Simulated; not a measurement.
This script for a relaxation driven by ASE of P, space group Imma with the program's Python interface holds a mistake.

Script `ase_relax.py`:
```python
"""Relax P with an ASE optimiser on forces."""

import warnings

import dft as az
from ase import Atoms
from ase.calculators.calculator import Calculator, all_changes
from ase.optimize import LBFGS
import numpy as np

KGRID = (6, 6, 6)
XC = "PBEsol"
CUTOFF_EV = 470


class PlaneWaves(Calculator):
    implemented_properties = ["energy", "free_energy", "forces"]

    def calculate(self, atoms=None, properties=("energy",), system_changes=all_changes):
        super().calculate(atoms, properties, system_changes)
        bare = self.atoms.copy()
        bare.set_constraint()
        bare.set_momenta(None)
        job = (
            az.Crystal.from_ase(bare).calculation()
            .kpoints(*KGRID)
            .functional(XC)
            .basis(CUTOFF_EV)
            .occupations(az.OccupationsMethod.FIXED)
            .forces()
        )
        report = job.run().report
        self.results["free_energy"] = report["lagrangian_ev"]
        self.results["energy"] = report.get("lagrangian_sigma0_ev", report["lagrangian_ev"])
        self.results["forces"] = np.array(report["forces_ev_ang"])

warnings.simplefilter("ignore")
atoms = Atoms(
    ["P", "P"],
    cell=[[-1.69151, 2.515165, 1.858944], [1.69151, -2.515165, 1.858944], [1.69151, 2.515165, -1.858944]],
    scaled_positions=[
        [0.803309, 0.053309, 0.75],
        [0.196691, 0.946691, 0.25],
    ],
    pbc=True,
)
atoms.rattle(0.07, seed=48)
atoms.calc = PlaneWaves()
before = atoms.get_potential_energy(), atoms.get_volume()
optimiser = LBFGS(atoms, logfile=None)


def tell():
    fmax = np.linalg.norm(atoms.get_forces(), axis=1).max()
    print(f"step {optimiser.nsteps:2d}  E = {atoms.get_potential_energy():.5f} eV  fmax = {fmax:.4f}  V = {atoms.get_volume():.3f} A^3")


optimiser.attach(tell)
met = optimiser.run(fmax=0.02, steps=12)
print("threshold met:", bool(met), " energy gained:", round(before[0] - atoms.get_potential_energy(), 5), "eV")
print("cell lengths and angles:", np.round(atoms.cell.cellpar(), 3))
print(np.round(atoms.get_scaled_positions(), 4))
```

```console
$ python ase_relax.py
step  0  E = -1480.03664 eV  fmax = 0.7713  V = 31.635 A^3
step  1  E = -1480.05299 eV  fmax = 0.7108  V = 31.635 A^3
step  2  E = -1480.05344 eV  fmax = 1.1800  V = 31.635 A^3
step  3  E = -1480.10573 eV  fmax = 0.3319  V = 31.635 A^3
step  4  E = -1480.11346 eV  fmax = 0.1020  V = 31.635 A^3
step  5  E = -1480.11408 eV  fmax = 0.0448  V = 31.635 A^3
step  6  E = -1480.11414 eV  fmax = 0.0367  V = 31.635 A^3
step  7  E = -1480.11425 eV  fmax = 0.0242  V = 31.635 A^3
step  8  E = -1480.11430 eV  fmax = 0.0196  V = 31.635 A^3
threshold met: True  energy gained: 0.07766 eV
cell lengths and angles: [  3.556   3.556   3.556 123.188  89.958 116.958]
[[0.7876 0.0539 0.7351]
 [0.2039 0.956  0.2493]]
```

No error stopped it. What is wrong with the input all the same?

The fault: fixed occupations, though the bands overlap at this level of theory. Mended:

```diff
--- before
+++ after
@@ -13,2 +13,4 @@
 CUTOFF_EV = 470
+FILLING = "fermi_dirac"
+WIDTH_EV = 0.05
 
@@ -28,3 +30,3 @@
             .basis(CUTOFF_EV)
-            .occupations(az.OccupationsMethod.FIXED)
+            .occupations(FILLING, width=WIDTH_EV)
             .forces()
```

After the fix:

```console
$ python ase_relax.py
step  0  E = -1480.05138 eV  fmax = 0.7646  V = 31.635 A^3
step  1  E = -1480.06823 eV  fmax = 0.7414  V = 31.635 A^3
step  2  E = -1479.78935 eV  fmax = 3.1323  V = 31.635 A^3
step  3  E = -1480.11683 eV  fmax = 0.4274  V = 31.635 A^3
step  4  E = -1480.12928 eV  fmax = 0.1897  V = 31.635 A^3
step  5  E = -1480.13199 eV  fmax = 0.0589  V = 31.635 A^3
step  6  E = -1480.13209 eV  fmax = 0.0499  V = 31.635 A^3
step  7  E = -1480.13226 eV  fmax = 0.0483  V = 31.635 A^3
step  8  E = -1480.13276 eV  fmax = 0.0533  V = 31.635 A^3
step  9  E = -1480.13297 eV  fmax = 0.0407  V = 31.635 A^3
step 10  E = -1480.13308 eV  fmax = 0.0110  V = 31.635 A^3
threshold met: True  energy gained: 0.08169 eV
cell lengths and angles: [  3.556   3.556   3.556 123.188  89.958 116.958]
[[0.7788 0.0512 0.7291]
 [0.2128 0.9588 0.2553]]
```

Reading the output:
- Total energies depend on the potentials; only differences at equal settings carry meaning. A total without «per atom» is that of the whole cell that was run.
- The mesh is modest for a metal, so energies can be off by several to tens of meV an atom and pressures by half a GPa or more; differences at equal mesh fare better.
- This isn't the structure that P takes at ambient conditions.
- Wall time of the script: 18 s on 1 thread of Arm Neoverse V2, on a shared host, peak memory 0.43 GiB.
